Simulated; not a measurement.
YRh2: enthalpy against pressure

YRh2, Fd-3m, a = 7.498 Å. The structure is a COD entry; whether it is the stable form wasn't checked. The program: r2SCAN, PAW, 500 eV, Γ-centred 8×8×8 mesh on 6 atoms, Gaussian smearing 0.10 eV; no spin polarisation. Cell and atoms are relaxed at each pressure, and no other structure is tried, so the rows at high pressure may lie past a change of phase. y is the enthalpy over the state at zero pressure; there V0 = 17.566 Å³/atom. The pressures are the targets, met within 0.05 GPa.

| P (GPa) | y (eV/atom) |
| --- | --- |
| -1.0 | -0.1100 |
| 0.0 | 0.0000 |
| 1.0 | 0.1093 |
| 4.0 | 0.4334 |
| 12.0 | ? |
| 25.0 | 2.5761 |
| 50.0 | 4.9207 |
| 90.0 | 8.3644 |

**Question.** Fit y = c1 P + c2 P² + c3 P³ to the other rows, say what c1 and c2 mean, and predict the missing value.

**Answer.** Least squares on the rows shown. y = 0.10874 P − 0.00024569 P² + 7.7858×10⁻⁷ P³. Since dH/dP = V, c1 is V0: 0.10874 eV/GPa × 160.2 = 17.420 Å³ against 17.566; c2 = −V0/(2B0) gives B0 = 221 GPa, where a Birch–Murnaghan fit to the volumes of the same runs (not shown) gives 166 GPa: a cubic over this range folds the higher terms into c2. At P = 12.0 the fit asked for gives 1.2708 eV/atom. The run gave 1.2734 eV/atom, so the fit is 0.0026 eV/atom too low, 0.031 % of the span of the series, against an rms of 0.0012 eV/atom on the fitted rows. With a term in P⁴ added, a fit to the same known rows predicts 1.2738 eV/atom, so most of the miss is curvature that the known rows already hold.

The mesh isn't the same in all rows (8×8×8, 10×10×10).

Cost: 8 of the runs behind this (inputs of 6 atoms) took 45 s to 2.3 min of wall time each (median 90 s), on one thread of Arm Neoverse V1. Among them: r2SCAN cell relaxation, 93 s. Launch command: `dft run input.yaml --threads 1 --pin off --max-ram 2560MiB --backend cpu --events-out ev --progress --plain --runs-dir out`. The hosts were shared with other jobs. The program was a development build.
